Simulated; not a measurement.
## NbRu under changes of volume

One of the cells (15.210 Å³/atom); the others are scaled copies at fixed shape and fractional positions:

```
Ru Nb
1.0
     3.00000    0.00000    0.00000
     0.00000    3.00000    0.00000
     0.00000    0.00000    3.38000
Ru Nb
1 1
Direct
  0.50000 0.50000 0.50000
  0.00000 0.00000 0.00000
```

| Property | Result |
| --- | --- |
| Program | unnamed code |
| Functional | r2SCAN |
| Potentials or basis | built-in PAW |
| Cutoff | 500 eV (not typed: the program's choice for these potentials) |
| k mesh | 9 × 9 × 8 |
| Occupations | fermi-dirac, width 0.05 eV |
| Spin | no spin polarisation |

```tsv
volume (Å³/atom)	energy over the lowest point (meV/atom)	pressure (GPa)
14.297	?	?
14.602	76.94	22.5
14.906	40.80	15.9
15.210	16.65	9.8
15.514	3.39	4.4
15.818	0.00	-0.6
16.123	5.54	-5.1
```

What does the run at 14.297 Å³/atom give?

Energy over the lowest point 126.34 meV/atom; pressure 29.9 GPa.

Worked out: A Birch-Murnaghan fit of order 3 (a polynomial in V^(-2/3)) to the other rows has its minimum at 15.78 Å³/atom with B0 = V·E''(V) = 247 GPa and B' = 4.1 at fixed shape and positions, which overstates the stiffness. It gives 126.56 meV/atom at 14.297 Å³/atom, against the run's 126.34, and -dE/dV = 29.8 GPa, against 29.9.

Energies are extrapolated to zero smearing.

Caveats: the PAW data sets come from PBE, with cores solved anew for the run's functional, which leaves a small shift of forces and pressure.

Timing: 7 timed runs behind this (r2SCAN single point; inputs of 2 atoms) needed 3.2 to 4.8 s of wall time each (median 4.2 s), on 2 threads of Intel Xeon at 2.7 GHz. Launch command: `dft run input.yaml --threads 2 --pin off --max-ram 5632MiB --backend cpu --events-out ev --progress --plain --runs-dir out`. The hosts were shared, so the times are rough. The program was a development build.
